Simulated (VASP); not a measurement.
# AlP: relaxation on RPA forces

AlP, P1 (no. 1), 2 atoms in the cell. PBE, RPA forces; PAW potentials P_GW, Al_GW (PBE set).

## Input

INCAR.step1:
```
ISMEAR = 0
SIGMA = 0.05
EDIFF = 1E-8
PREC = Accurate
LASPH = True
LREAL = False
LCHARG = False
ENCUT = 300
GGA = PE
LWAVE = True
ALGO = Normal
ISYM = 0
```

INCAR.step2:
```
ISMEAR = 0
SIGMA = 0.05
EDIFF = 1E-8
PREC = Accurate
LASPH = True
LREAL = False
LCHARG = False
ENCUT = 300
GGA = PE
ALGO = RPAR
LRPAFORCE = True
LFOCKSTD = True
NOMEGA = 8
ISIF = 0
PRECFOCK = Normal
LWAVE = False
MAXMEM = 3500
ISYM = 0
IBRION = 2
NSW = 8
EDIFFG = -0.02
POTIM = 0.3
```

KPOINTS:
```
k-points
0
Gamma
  2 2 2
```

POSCAR:
```
AlP
1.0
    0.0000000000      2.7255000000      2.7255000000
    2.7255000000      0.0000000000      2.7255000000
    2.7255000000      2.7255000000      0.0000000000
P Al
1 1
Direct
    0.7651080000      0.7421450000      0.7593780000
   -0.0068760000      0.0168390000     -0.0076690000
```

Commands (each step's output is kept before the next begins):
```
cat potpaw_PBE.64/P_GW/POTCAR potpaw_PBE.64/Al_GW/POTCAR > POTCAR
cp INCAR.step1 INCAR
mpirun -np 4 vasp_std > vasp.out
cp INCAR.step2 INCAR
mpirun -np 4 vasp_std > vasp.out
```

## Result

Largest RPA force by step (eV/Å):

| Step | Force |
|---|---|
| 1 | 1.225 |
| 2 | 0.188 |
| 3 | 0.079 |
| 4 | 0.082 |
| 5 | 0.029 |
| 6 | 0.029 |
| 7 | 0.028 |
| 8 | 0.003 |

VASP 6.6.1 took 636 s on 4 cores (Intel Xeon 6975P-C (Granite Rapids)), a shared host.
